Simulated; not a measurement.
Input and output of a single-point calculation on a 6-atom cell of GeSe2 (I-42d) from a materials database (HSE06). Cell and atoms come from a relaxation with r2SCAN.

Input (YAML):
```yaml
crystal:
  lattice:
    - [-2.9790478154, 2.9790478154, 4.7701182748]
    - [2.9790478154, -2.9790478154, 4.7701182748]
    - [2.9790478154, 2.9790478154, -4.7701182748]
  atoms:
    - { symbol: Ge, position: [0.75, 0.25, 0.5] }
    - { symbol: Ge, position: [0.0, 0.0, 0.0] }
    - { symbol: Se, position: [0.6386408868, 0.625, 0.5136408868] }
    - { symbol: Se, position: [0.375, 0.8886408868, 0.0136408868] }
    - { symbol: Se, position: [0.875, 0.3613591132, 0.9863591132] }
    - { symbol: Se, position: [0.1113591132, 0.125, 0.4863591132] }
kpoints:
  mp_grid: { grid: [4, 4, 4] }
  band_path:
    path:
      - [0.0, 0.0, 0.0]
      - [0.0, 0.0, 0.5]
      - [0.25, 0.25, 0.25]
      - [0.0, 0.5, 0.0]
      - [0.5, 0.5, -0.5]
      - [0.3475071946, 0.6524928054, -0.3475071946]
      - [-0.3475071946, 0.3475071946, 0.3475071946]
      - [-0.1950143893, 0.1950143893, 0.5]
      - [0.5, 0.5, -0.1950143893]
      - [0.463542, 0.463542, -0.463542]
    npoints: 1
hamiltonian:
  xc: hse06
scf:
  occupations: { method: fixed }
  n_extra_bands: 5
output:
  forces: true
  stress: true
  eigenvalues: true
```

Command: `dft run input.yaml --threads 4 --pin off --max-ram 5529MiB --backend cpu --events-out ev --progress --plain --runs-dir out`. Wall time 5.5 min on 4 threads of Arm Neoverse N1, on a shared host; peak host memory 2.9 GiB.

Question: What will the output look like, and what does it show?

Answer: What the program printed (shortened):
```
Functional definition: HSE06
Crystal: 6 atoms, lattice volume = 169.334 Å³
Basis set: ecut = 420 eV, 3315 PW (Γ)
Bands: 51, of which v1, the nominal top of the filled ones, is band 46 counted from 1 (45 counted from 0)
Symmetry: 8 space group operations
Space group: I-42d (ITA 122)
k-points: 13 of 64 (time reversal used)
[warm-up without exact exchange]
SCF iter   1: HF=-30467.786542 eV  Δρ=1.16e-3  dr2=2.22e-3
SCF iter   2: HF=-30467.787434 eV  Δρ=5.02e-4  dr2=4.32e-4
SCF iter   3: HF=-30467.787626 eV  Δρ=2.58e-4  dr2=7.46e-5
SCF 1 stopped early in 3 iterations: F = -30467.787725 eV  dr2 = 7.46e-5
[exact exchange on]
Exchange kernel: α = 0.2500, screened, ω = 0.2079 Å⁻¹, Wigner–Seitz truncation, v(0) = 1046.7402 eV·Å³, q-mesh 4×4×4
SCF iter   1: HF=-30475.560664 eV  Δρ=7.46e-3  dr2=5.06e-2
SCF iter   2: HF=-30475.519409 eV  Δρ=2.64e-3  dr2=9.75e-3
SCF iter   3: HF=-30475.518317 eV  Δρ=1.07e-3  dr2=3.42e-3
SCF iter   4: HF=-30475.543851 eV  Δρ=1.01e-3  dr2=6.82e-4
SCF iter   5: HF=-30475.543513 eV  Δρ=9.91e-5  dr2=6.22e-5
SCF iter   6: HF=-30475.543957 eV  Δρ=9.61e-5  dr2=9.76e-6
SCF 2 stopped early in 6 iterations: F = -30475.543953 eV  dr2 = 9.76e-6
hybrid outer 1: dexx = +3.018e-2 eV, tail = 3.28e-4 eV
SCF iter   1: HF=-30475.545010 eV  Δρ=6.23e-5  dr2=3.12e-6
SCF iter   2: HF=-30475.545014 eV  Δρ=2.19e-5  dr2=8.51e-7
SCF iter   3: HF=-30475.545014 eV  Δρ=6.89e-6  dr2=4.66e-7
SCF iter   4: HF=-30475.545017 eV  Δρ=8.30e-6  dr2=1.16e-7
SCF iter   5: HF=-30475.545017 eV  Δρ=1.18e-6  dr2=9.91e-9
SCF iter   6: HF=-30475.545017 eV  Δρ=1.23e-6  dr2=3.17e-9
SCF iter   7: HF=-30475.545017 eV  Δρ=2.28e-7  dr2=4.59e-10
SCF 3 converged in 7 iterations: F = -30475.545017 eV  dr2 = 4.59e-10
hybrid outer 2: dexx = +3.202e-6 eV, tail = 1.15e-7 eV, Δε = 4.33e-3 eV, ΔF = 7.97e-3 eV/Å
SCF iter   1: HF=-30475.545017 eV  Δρ=1.36e-6  dr2=2.45e-9
SCF iter   2: HF=-30475.545017 eV  Δρ=3.78e-7  dr2=2.93e-10
SCF 4 converged in 2 iterations: F = -30475.545017 eV  dr2 = 2.93e-10
hybrid outer 3: dexx = +1.242e-9 eV, tail = 8.59e-10 eV, Δε = 5.80e-5 eV, ΔF = 3.78e-4 eV/Å
NSCF: frozen V_eff on 10 k-points
hybrid SCF converged: 3 outer / 15 inner (+3 warm-up)
Free energy (F): -30475.545017 eV
Fermi energy:    4.881465 eV
--- Forces (eV/Å), atoms counted from 1 ---
  atom   1  Ge      0.00000      0.00000      0.00000
  atom   2  Ge      0.00000      0.00000      0.00000
  atom   3  Se      0.00000      0.07224      0.00000
  atom   4  Se      0.07224      0.00000      0.00000
  atom   5  Se    -0.07224      0.00000      0.00000
  atom   6  Se      0.00000    -0.07224      0.00000
--- Stress (GPa, compression-positive) ---
       -0.059326       0.000000       0.000000
        0.000000      -0.059326       0.000000
        0.000000       0.000000       0.098071
  P = ⅓ Tr σ = -0.0069 GPa (-0.069 kbar)
--- Band table (eV; the first three rows and the last of 13) ---
  k-point 0: bands = […, 2.8966, 2.9581, 2.9581, 4.5036, 4.5036, 4.8815, 7.6470, 8.3402, 8.3875, 10.4080, …]
  k-point 1: bands = […, 2.8588, 3.1481, 3.3860, 3.9445, 4.2523, 4.3268, 8.2031, 8.3627, 9.3619, 10.1564, …]
  k-point 2: bands = […, 2.7483, 2.7483, 3.9252, 3.9252, 4.5305, 4.5305, 7.7594, 7.7594, 9.6482, 9.6482, …]
  k-point 12: bands = […, 2.7036, 2.7036, 2.7940, 2.7940, 4.3490, 4.3490, 7.4631, 7.4631, 8.7564, 8.7564, …]
```
The trailing digits, and the zero of the energies, depend on the potentials and thresholds.

The rows of the band table are 0: (0, 0, 0) = Γ, 1: (0, 0, 1/4), 2: (0, 0, -1/2) = X, 12: (-1/2, -1/2, -1/2) = M.

The file bands.tsv (bands near the Fermi energy, numbered from 0, rounded):
```tsv
# k_distance	band_41	band_42	band_43	band_44	band_45	band_46	band_47	band_48	band_49
# fermi_ev = 4.881465
# [0, 0, 0] at k_distance = 0.000000
# [0, 0, 0.5] at k_distance = 0.745688
# [0.25, 0.25, 0.25] at k_distance = 1.074988
# [0, 0.5, 0] at k_distance = 1.602269
# [0.5, 0.5, -0.5] at k_distance = 2.223931
# [0.3475071946, 0.6524928054, -0.3475071946] at k_distance = 2.545557
# [-0.3475071946, 0.3475071946, 0.3475071946] at k_distance = 3.322042
# [-0.1950143893, 0.1950143893, 0.5] at k_distance = 3.643668
# [0.5, 0.5, -0.1950143893] at k_distance = 4.420152
# [0.463542, 0.463542, -0.463542] at k_distance = 4.877529
# levels_relative_to = fermi_ev
0.000	-1.923	-1.923	-0.378	-0.378	0.000	2.766	3.459	3.506	5.527
0.746	-2.133	-0.956	-0.956	-0.351	-0.351	2.878	2.878	4.767	4.767
1.075	-2.498	-0.707	-0.707	-0.697	-0.697	3.030	3.030	4.639	4.639
1.602	-2.395	-1.198	-1.031	-0.659	-0.391	3.240	3.464	4.862	5.108
2.224	-2.178	-2.087	-2.087	-0.532	-0.532	2.582	2.582	3.875	3.875
2.546	-2.177	-1.691	-0.924	-0.857	-0.221	2.790	3.131	4.001	4.914
3.322	-2.177	-1.691	-0.924	-0.857	-0.221	2.790	3.131	4.001	4.914
3.644	-2.212	-1.110	-1.110	-0.446	-0.446	2.999	2.999	4.847	4.847
4.420	-2.212	-1.110	-1.110	-0.446	-0.446	2.999	2.999	4.847	4.847
4.878	-2.165	-2.104	-2.020	-0.538	-0.538	2.561	2.636	3.900	3.900
```
In order the rows are Γ, X, P, N, M, S, S₀, R, G, Γ–M (0.93).

HSE06 gives an indirect gap of 2.56 eV, from Γ to Γ–M (0.93 of the way from Γ); the least direct gap is 2.77 eV at Γ. The mean stress, 0.0 GPa, is small, and the program warns that its thresholds are loose for a hybrid's stress. The largest force is 0.07 eV/Å.

No spin polarisation and no zero-point or thermal motion.

The runs are scalar-relativistic, without spin-orbit coupling.

The meshes of the hybrids are coarse, so their gaps aren't converged to the digits shown.
